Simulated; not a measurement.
Starting structure of a cell relaxation (symmetry kept):

```
Sr Zn Sb
1.0
     4.50000    0.00000    0.00000
    -2.25000    3.89711    0.00000
     0.00000    0.00000    7.71600
Sr Zn Sb
1 2 2
Direct
  0.00000 0.00000 0.00000
  0.33333 0.66667 0.63110
  0.66667 0.33333 0.36890
  0.33333 0.66667 0.26880
  0.66667 0.33333 0.73120
```

Theory: DFT r2SCAN, scalar-relativistic, plane waves, PAW.

Plane waves to 500 eV, a k mesh through Γ of 12×12×6 on the computed 5-atom cell and Gaussian smearing (0.10 eV); no spin polarisation.

Question: What does it relax to?

Answer: The volume rises by 0.16 Å³/atom to 27.22 Å³/atom, and the energy falls by 0.8 meV/atom. Final structure:
```yaml
crystal:
  lattice:
    - [4.50690, 0.00000, 0.00000]
    - [-2.25345, 3.90309, 0.00000]
    - [0.00000, 0.00000, 7.73712]
  atoms:
    - { symbol: Sr, position: [0.00000, 0.00000, 0.00000] }
    - { symbol: Zn, position: [0.33333, 0.66667, 0.63329] }
    - { symbol: Zn, position: [0.66667, 0.33333, 0.36671] }
    - { symbol: Sb, position: [0.33333, 0.66667, 0.27173] }
    - { symbol: Sb, position: [0.66667, 0.33333, 0.72827] }
```

A run of the r2SCAN cell relaxation behind this (5 atoms in its input) took 6.9 min of wall time on one thread of Arm Neoverse V2, with a peak memory of 1.1 GiB. Launch command: `dft run input.yaml --threads 1 --pin off --max-ram 2560MiB --backend cpu --events-out ev --progress --plain --runs-dir out`. The host was shared with other jobs. The program was a development build.
